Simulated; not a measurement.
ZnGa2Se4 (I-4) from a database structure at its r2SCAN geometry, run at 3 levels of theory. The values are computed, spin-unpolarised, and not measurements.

The r2SCAN input:
```yaml
crystal:
  lattice:
    - [-2.7833335413, 2.7833335413, 5.4681413419]
    - [2.7833335413, -2.7833335413, 5.4681413419]
    - [2.7833335413, 2.7833335413, -5.4681413419]
  atoms:
    - { symbol: Zn, position: [0.5, 0.5, 0.0] }
    - { symbol: Ga, position: [0.25, 0.75, 0.5] }
    - { symbol: Ga, position: [0.0, 0.0, 0.0] }
    - { symbol: Se, position: [0.6315567428, 0.1247892529, 0.0208179613] }
    - { symbol: Se, position: [0.8752107471, 0.8960287084, 0.5067674898] }
    - { symbol: Se, position: [0.1039712916, 0.6107387814, 0.9791820387] }
    - { symbol: Se, position: [0.3892612186, 0.3684432572, 0.4932325102] }
kpoints:
  mp_grid: { grid: [6, 6, 6] }
  band_path:
    path:
      - [0.0, 0.0, 0.0]
      - [0.0, 0.0, 0.5]
      - [0.25, 0.25, 0.25]
      - [0.0, 0.5, 0.0]
      - [0.5, 0.5, -0.5]
      - [0.3147725584, 0.6852274416, -0.3147725584]
      - [-0.3147725584, 0.3147725584, 0.3147725584]
      - [-0.1295451169, 0.1295451169, 0.5]
      - [0.5, 0.5, -0.1295451169]
    npoints: 1
hamiltonian:
  xc: r2scan
scf:
  occupations: { method: fixed }
  n_extra_bands: 5
output:
  forces: true
  stress: true
  eigenvalues: true
  write_density: true
  write_potential: true
  elf: true
  volumetric_format: npy
```

Main results, then, where recorded, the levels near the gap in eV from the Fermi energy (columns number the bands from 0), one row a point of the path (Γ, X, P, N, M, S, S₀, R, G):
```
Crystal: 7 atoms, lattice volume = 169.446 Å³
Symmetry: 4 space group operations
Space group: I-4 (ITA 82)
```
```
Basis set: ecut = 500 eV, 4283 PW (Γ)
k-points: 36 of 216 (time reversal used)
SCF 1 converged in 9 iterations: F = -32824.118799 eV  dr2 = 1.92e-8
Free energy (F): -32824.118799 eV
Fermi energy:    6.281517 eV
--- Forces (eV/Å), atoms counted from 1 ---
  atom   1  Zn      0.00000      0.00000      0.00000
  atom   2  Ga      0.00000      0.00000      0.00000
  atom   3  Ga      0.00000      0.00000      0.00000
  atom   4  Se      0.00067    -0.00027    -0.00032
  atom   5  Se    -0.00027    -0.00067      0.00032
  atom   6  Se    -0.00067      0.00027    -0.00032
  atom   7  Se      0.00027      0.00067      0.00032
--- Stress (GPa, compression-positive) ---
       -0.004406       0.000000       0.000000
        0.000000      -0.004406       0.000000
        0.000000       0.000000      -0.008051
  P = ⅓ Tr σ = -0.0056 GPa (-0.056 kbar)
```
```tsv
band_47	band_48	band_49	band_50	band_51	band_52	band_53
-1.942	-0.035	0.000	0.000	2.041	3.221	3.319
-1.093	-0.575	-0.553	-0.334	2.460	2.850	4.245
-1.051	-1.030	-0.538	-0.469	3.045	3.104	3.766
-1.681	-1.263	-1.051	-0.509	3.714	4.045	4.741
-1.501	-1.501	-0.845	-0.845	2.824	2.893	3.218
-1.644	-1.494	-0.758	-0.477	3.246	3.956	4.035
-1.644	-1.494	-0.758	-0.477	3.246	3.956	4.035
-1.162	-0.742	-0.637	-0.541	2.766	3.143	4.699
-1.162	-0.742	-0.637	-0.541	2.766	3.143	4.699
```

With r2SCAN the gap is 2.04 eV and direct, at Γ.

HSE06. Against the first input these blocks differ (the band path and keys that only write files left aside):
```yaml
kpoints:
  mp_grid: { grid: [4, 4, 4] }
hamiltonian:
  xc: hse06
```

```
Basis set: ecut = 420 eV, 3339 PW (Γ)
k-points: 14 of 64 (time reversal used)
SCF 1 stopped early in 3 iterations: F = -32765.876137 eV  dr2 = 4.53e-5
Exchange kernel: α = 0.2500, screened, ω = 0.2079 Å⁻¹, Wigner–Seitz truncation, v(0) = 1046.6090 eV·Å³, q-mesh 4×4×4
SCF 2 stopped early in 7 iterations: F = -32773.237183 eV  dr2 = 7.90e-6
hybrid outer 1: dexx = +4.229e-2 eV, tail = 3.02e-4 eV
SCF 3 converged in 6 iterations: F = -32773.236849 eV  dr2 = 7.94e-10
hybrid outer 2: dexx = +5.031e-6 eV, tail = 1.50e-7 eV, Δε = 6.76e-3 eV, ΔF = 3.13e-3 eV/Å
SCF 4 converged in 2 iterations: F = -32773.236849 eV  dr2 = 9.68e-10
hybrid outer 3: dexx = +2.428e-9 eV, tail = 2.71e-9 eV, Δε = 9.04e-5 eV, ΔF = 2.01e-4 eV/Å
Free energy (F): -32773.236849 eV
Fermi energy:    6.005516 eV
--- Forces (eV/Å), atoms counted from 1 ---
  atom   1  Zn      0.00000      0.00000      0.00000
  atom   2  Ga      0.00000      0.00000      0.00000
  atom   3  Ga      0.00000      0.00000      0.00000
  atom   4  Se    -0.04659      0.03607    -0.03916
  atom   5  Se      0.03607      0.04659      0.03916
  atom   6  Se      0.04659    -0.03607    -0.03916
  atom   7  Se    -0.03607    -0.04659      0.03916
--- Stress (GPa, compression-positive) ---
        0.540677       0.000000       0.000000
        0.000000       0.540677       0.000000
        0.000000       0.000000       0.514210
  P = ⅓ Tr σ = 0.5319 GPa (5.319 kbar)
```
```tsv
band_47	band_48	band_49	band_50	band_51	band_52	band_53
-2.054	-0.037	0.000	0.000	2.519	3.665	3.882
-1.143	-0.621	-0.594	-0.378	2.988	3.396	4.844
-1.111	-1.094	-0.577	-0.518	3.604	3.671	4.324
-1.778	-1.357	-1.094	-0.565	4.353	4.666	5.259
-1.564	-1.564	-0.920	-0.920	3.371	3.456	3.658
-1.729	-1.607	-0.801	-0.526	3.818	4.519	4.619
-1.729	-1.607	-0.801	-0.526	3.818	4.519	4.619
-1.214	-0.788	-0.683	-0.603	3.306	3.706	5.360
-1.214	-0.788	-0.683	-0.603	3.306	3.706	5.360
```

HSE06 gives a direct gap of 2.52 eV at Γ. With the atoms held, the mean pressure is +0.5 GPa (compression positive). The stress of a hybrid is loosely converged here.

PBE0. Against the first input these blocks differ (the band path and keys that only write files left aside):
```yaml
kpoints:
  mp_grid: { grid: [4, 4, 4] }
hamiltonian:
  xc: pbe0
```

```
Basis set: ecut = 420 eV, 3339 PW (Γ)
k-points: 14 of 64 (time reversal used)
SCF 1 stopped early in 3 iterations: F = -32765.875594 eV  dr2 = 4.48e-5
SCF 2 stopped early in 7 iterations: F = -32773.121695 eV  dr2 = 9.05e-6
hybrid outer 1: dexx = +5.655e-2 eV, tail = 3.34e-4 eV
SCF 3 converged in 6 iterations: F = -32773.121562 eV  dr2 = 9.45e-10
hybrid outer 2: dexx = +7.976e-6 eV, tail = 2.28e-7 eV, Δε = 2.81e-3 eV, ΔF = 5.05e-3 eV/Å
SCF 4 converged in 2 iterations: F = -32773.121563 eV  dr2 = 1.31e-9
hybrid outer 3: dexx = +3.736e-9 eV, tail = 3.71e-9 eV, Δε = 1.36e-4 eV, ΔF = 1.99e-4 eV/Å
Free energy (F): -32773.121563 eV
Fermi energy:    5.659740 eV
--- Forces (eV/Å), atoms counted from 1 ---
  atom   1  Zn      0.00000      0.00000      0.00000
  atom   2  Ga      0.00000      0.00000      0.00000
  atom   3  Ga      0.00000      0.00000      0.00000
  atom   4  Se    -0.05372      0.03123    -0.03448
  atom   5  Se      0.03123      0.05372      0.03448
  atom   6  Se      0.05372    -0.03123    -0.03448
  atom   7  Se    -0.03123    -0.05372      0.03448
--- Stress (GPa, compression-positive) ---
        0.364820       0.000000       0.000000
        0.000000       0.364820       0.000000
        0.000000       0.000000       0.341432
  P = ⅓ Tr σ = 0.3570 GPa (3.570 kbar)
```
```tsv
band_47	band_48	band_49	band_50	band_51	band_52	band_53
-2.096	-0.037	0.000	0.000	3.146	4.334	4.568
-1.159	-0.637	-0.615	-0.398	3.645	4.064	5.533
-1.129	-1.117	-0.599	-0.539	4.280	4.347	5.000
-1.818	-1.394	-1.116	-0.592	5.051	5.366	5.951
-1.591	-1.591	-0.952	-0.952	4.050	4.135	4.327
-1.764	-1.645	-0.821	-0.547	4.498	5.202	5.320
-1.764	-1.645	-0.821	-0.547	4.498	5.202	5.320
-1.229	-0.808	-0.705	-0.624	3.965	4.378	6.064
-1.229	-0.808	-0.705	-0.624	3.965	4.378	6.064
```

PBE0 gives a direct gap of 3.15 eV at Γ. The mean stress, +0.4 GPa, is small, and the program warns that its thresholds are loose for a hybrid's stress.

Small level splittings and stresses of the hybrids carry the error of their coarser meshes.

Totals of different functionals can't be compared.

The runs are scalar-relativistic, without spin-orbit coupling.

Wall-clock times with 7 atoms in the input: PBE band structure, 22 s; r2SCAN single point, 27 s; PBE relaxation, 43 s; r2SCAN relaxation, 1.7 min; HSE06 single point, 3.9 min; PBE0 single point, 4 min. They ran on 4 threads of Arm Neoverse V1. Launch command: `dft run input.yaml --threads 4 --pin off --max-ram 5529MiB --backend cpu --events-out ev --progress --plain --runs-dir out`. Each time covers all that its run computed. The hosts were shared, so the times are rough. The program was a development build.
